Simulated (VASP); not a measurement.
Wanted: the native input for a VASP 6.6.1 run.

```yaml
Task: electric field gradients
Functional: LDA
Potentials_or_basis: VASP PAW LDA potentials, release 64 (Ta_pv, P)
Cutoff: 520 eV
k_mesh: 9 × 9 × 8
Occupations: gaussian, width 0.02 eV
Spin: no spin polarisation
Further_INCAR_settings: ALGO = Normal; EDIFF = 1e-08
```

The structure of TaP lies in POSCAR:

```
TaP
1.0
    3.3203021954      0.0000000000      0.0000000000
   -1.6601510977      2.8754660495      0.0000000000
    0.0000000000      0.0000000000      3.3120109500
Ta P
1 1
Direct
    0.6666666667      0.3333333333      0.0000000000
    0.0000000000      0.0000000000      0.5000000000
```

Measurements of this composition are mostly on another form, of space group No. 109.

The input as run:

INCAR

```
SYSTEM = TaP
PREC = Accurate
ENCUT = 520
EDIFF = 1E-8
ISMEAR = 0
SIGMA = 0.02
LREAL = .False.
LASPH = .True.
NELM = 80
ALGO = Normal
ISIF = 2
LWAVE = .False.
LCHARG = .False.
LEFG = .True.
```

KPOINTS

```
Automatic mesh
0
Gamma
  9 9 8
  0 0 0
```

Potentials or basis: VASP PAW LDA potentials, release 64 (Ta_pv, P).

Run with:

```bash
$ cat potpaw_LDA.64/Ta_pv/POTCAR potpaw_LDA.64/P/POTCAR > POTCAR
$ mpirun -np 1 vasp_std > vasp.out
```

It gave:

- Pressure: -7.2 GPa
- Band gap on the k mesh: none (metal or under the smearing width)

Wall time 14 s on 1 thread of AMD EPYC 9R14 (Zen 4) (shared host), peak memory 0.13 GiB.
